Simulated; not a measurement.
## BN: course of a relaxation

The calculation used DFT r2SCAN, scalar-relativistic, plane waves, PAW. Settings: 500 eV cutoff, 12×12×4 k-mesh, Gaussian smearing of 0.02 eV, no spin polarisation.

What was changed: uniaxial strain along a, with b, c and atoms relaxed: +6.0 %.

Command:

```bash
dft run input.yaml --threads 1 --pin off --max-ram 2560MiB --backend cpu --events-out ev --progress --plain --runs-dir out
```

Input:

```yaml
crystal:
  lattice:
    - [2.6509820601, 0.0, 0.0]
    - [-1.3254910301, 2.1333778697, 0.0]
    - [0.0, 0.0, 6.7711487579]
  atoms:
    - { symbol: B, position: [0.3419266438, 0.6841005342, 0.25] }
    - { symbol: B, position: [0.6580733562, 0.3158994658, 0.75] }
    - { symbol: "N", position: [0.3220549604, 0.6437063556, 0.75] }
    - { symbol: "N", position: [0.6779450396, 0.3562936444, 0.25] }
basis:
  ecutwfc: 500
kpoints:
  mp_grid: { grid: [12, 12, 4] }
hamiltonian:
  xc: r2scan
scf:
  occupations: { method: gaussian, width: 0.02 }
output:
  forces: true
  stress: true
  eigenvalues: true
  write_density: true
  write_potential: true
  elf: true
  volumetric_format: npy
relax:
  adjacent_minimum: "off"
  f_tol: 0.008
  max_steps: 40
  cell: { stress_tol: 0.015, fix: [a, angles] }
```

F is the free energy. Steps run on the plane waves of an earlier cell, but the last one, and at times one on the way, on a freshly chosen basis, so a repeated geometry can differ a little in energy. The held parts of the cell keep their stress, so P needn't end at zero.

Steps:

```tsv
step	F − F(1) (eV)	largest force component (eV/Å)	V (Å³/atom)	P (GPa)
1	0.0000	0.217	9.574	-13.53
2	-0.0017	0.134	9.651	-14.14
3	-0.0023	0.025	9.714	-14.47
4	-0.0023	0.001	9.720	-14.43
5	-0.0025	0.001	9.720	-14.43
```

Relaxed structure:

```xyz
4
Lattice="2.6510 -0.0021 0.0000 -1.3272 2.1400 0.0000 0.0000 0.0000 6.8567" Properties=species:S:1:pos:R:3 pbc="T T T"
B    -0.0013    1.4841    1.7142
B     1.3250    0.6537    5.1425
N    -0.0008    1.3515    5.1425
N     1.3246    0.7863    1.7142
```

Symmetry: Cmcm, No. 63, orthorhombic system. The conventional cell has a = 2.651 Å, b = 4.278 Å, c = 6.857 Å, α = 90.00°, β = 90.00°, γ = 90.00°. B (site symmetry m2m) has 3 N at 1.44 to 1.50 Å as nearest neighbours. N (site symmetry m2m) is surrounded by 3 B at 1.44 to 1.50 Å.

The run converged. Time: 90 s on 1 thread of Arm Neoverse V1, on a shared host, peak memory 0.5 GiB.